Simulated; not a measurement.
**CaS: Be on a Ca site**

Computed with DFT PBE, scalar-relativistic, plane waves, PAW. (420 eV cutoff, 2×2×2 k-mesh, shifted by half a step, Gaussian smearing of 0.01 eV, collinear spin in charge +1, -1 alone)

Host crystal, relaxed:

```
Ca S
1.0
     0.00000    2.85590    2.85590
     2.85590    0.00000    2.85590
     2.85590    2.85590    0.00000
Ca S
1 1
Cartesian
  0.0000 0.0000 0.0000
  2.8559 2.8559 2.8559
```

Supercell of 32 atoms, rows in host cell vectors: 1 1 1; 1 1 -3; -3 1 1. Atoms relax at the host's cell, keeping the symmetry that the supercell leaves at the site. The cell is small, so energies carry finite-size errors of tenths of an eV. The host's Kohn–Sham gap is 2.38 eV. Atoms are taken from and returned to the elements' standard states. Charged cells are corrected for image charges with the computed static dielectric tensor (mean 12.2) and aligned with the host's potential at far atoms (alignment terms reach 0.50 eV; the program doubts the alignment in some charges, where it is up to 0.50 eV). No band-filling term is added, and the Fermi level counts from the host's valence band top.

Defect: Be on a Ca site at (0.000, 0.000, 0.000) of the host cell.

**Question.** What is the formation energy of the neutral defect?

**Answer.** 4.98 eV.

**Question.** Does the neutral defect carry a moment, and how do its surroundings relax?

**Answer.** The neutral run had no spin polarisation, so a moment wasn't tested. The nearest neighbours before are 6 S at 2.86 Å; after relaxation the atoms near the site are 6 S at 2.65 Å; the largest move is 0.21 Å.

**Question.** Charges +1, 0, -1 were computed. Which is stable where in the gap?

**Answer.** Among the charges computed the stable one is 0 at the valence band top and stays so across the gap. In charge +1, -1 the extra carrier would gain by moving to a band edge of the host, so it isn't bound in the gap. In charge +1, -1 the cell has partly filled bands: a level of the defect may be part filled, the carrier may sit in the host's bands, or levels may cross between the k points, so transitions that involve it are doubtful. Levels between neighbouring charges: (+1/0) -0.11 eV, (0/-1) 2.90 eV.

Run times: 7 of the runs behind this took 1.7 to 52 s of wall time each (median 25 s), on 1 to 10 threads of AMD EPYC 9R45 (Zen 5) or Intel Xeon Platinum 8259CL (Skylake/Cascade Lake), where recorded. Among them: PBE single point, 1.7 s on 4 threads; PBE relaxation (3 runs), 26 to 52 s each on 4 threads. Launch command of the longest: `dft run input.yaml --threads 4 --pin off --max-ram 6144MiB --backend cpu --events-out ev --progress --plain --runs-dir out`. This isn't a like-for-like benchmark. Some machines were shared, and the program was a development build.
